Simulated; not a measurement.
# Field gradients of BCl₃ from run to run

Cell of run 1: a structure deposited in the COD.

Space group P6_3/m (No. 176); a = 6.0800, c = 6.5500 Å, γ = 120.00°.

```csv
site,Wyckoff,site symmetry,x,y,z
B,2c,-6..,0.3333,0.6667,0.2500
Cl,6h,m..,0.0455,0.3763,0.2500
```

One atom of each set is listed.

Relaxed positions (PBE, cell held):

B (0.3333, 0.6667, 0.2500)
Cl (0.0566, 0.3706, 0.2500)

All runs are DFT with the program (plane waves and PAW, scalar-relativistic unless spin–orbit coupling is named, Γ-centred meshes, Fermi–Dirac smearing where given) in this cell.

Run 1: PBE, atoms as given; 420 eV, 6×6×5 k-points, smearing 0.01 eV.
Run 2: r2SCAN, atoms as given; 500 eV, 6×6×5 k-points, smearing 0.01 eV.
Run 3: PBE, atoms relaxed; 420 eV, 6×6×5 k-points, smearing 0.01 eV.
Run 4: r2SCAN, at the relaxed atoms; 500 eV, 6×6×5 k-points, smearing 0.01 eV.
Run 5: r2SCAN, atoms relaxed; 500 eV, 6×6×5 k-points, smearing 0.01 eV.

```
run   B V_zz (η)  Cl V_zz (η)
  1  2.24 (0.00)  21.7 (0.55)
  2  2.39 (0.00)  21.6 (0.54)
  3  2.26 (0.00)  21.1 (0.58)
  4            ?            ?
  5  2.41 (0.00)  20.8 (0.57)
```

V_zz in 10²¹ V/m².

Question: Estimate the row of run 4.

Answer: B: 2.40 (0.00); Cl: 21.0 (0.56). It lies nearest to run 3, from whose tensors on these sites it differs by 0.28 at most (largest principal value of the difference, on Cl). Taken one at a time, the positions of the atoms (as given or relaxed) move the tensors on these sites by up to 2.21 (largest principal value of the change, on Cl), the functional (r2SCAN with its higher cutoff) by 0.28 (Cl).

In runs 1, 2 the atoms aren't at the calculated equilibrium (largest force 0.36, 0.49 eV/Å).

Cost: 5 timed runs behind this (inputs of 8 atoms) took 24 s to 3.5 min of wall time each (median 55 s), on one thread of Arm Neoverse N1. Launch command: `dft run input.yaml --threads 1 --pin off --max-ram 3072MiB --backend cpu --events-out ev --progress --plain --runs-dir out`. The hosts were shared with other jobs. The program was a development build.
